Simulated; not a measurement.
The calculation used DFT PBE+D3(BJ), scalar-relativistic, plane waves, PAW. All cells share a 420 eV cutoff and Γ-centred k meshes spaced at most about 0.3 Å⁻¹ (about 0.25 or finer for metals, 2π included). No spin polarisation.

Formation energies are uncorrected and refer to the elements' standard structures at the same level.

All energies are static (0 K, no zero-point motion). The k mesh leaves some 4 meV/atom of noise in the energy of each metallic cell.

Other known phases may be missing.

Problem. Which compounds of Y and B are stable? The compositions tried were YB2, YB4, YB6, YB12.

Solution. Stable among them, with formation energies: YB2 (P6/mmm, -0.64 eV/atom); YB4 (P4/mbm, -0.64 eV/atom); YB12 (Fm-3m, -0.27 eV/atom). Nearest above the hull: YB6 (51 meV/atom above the hull).

Some types were kept out of the candidates beforehand, so the set may lack a known form.
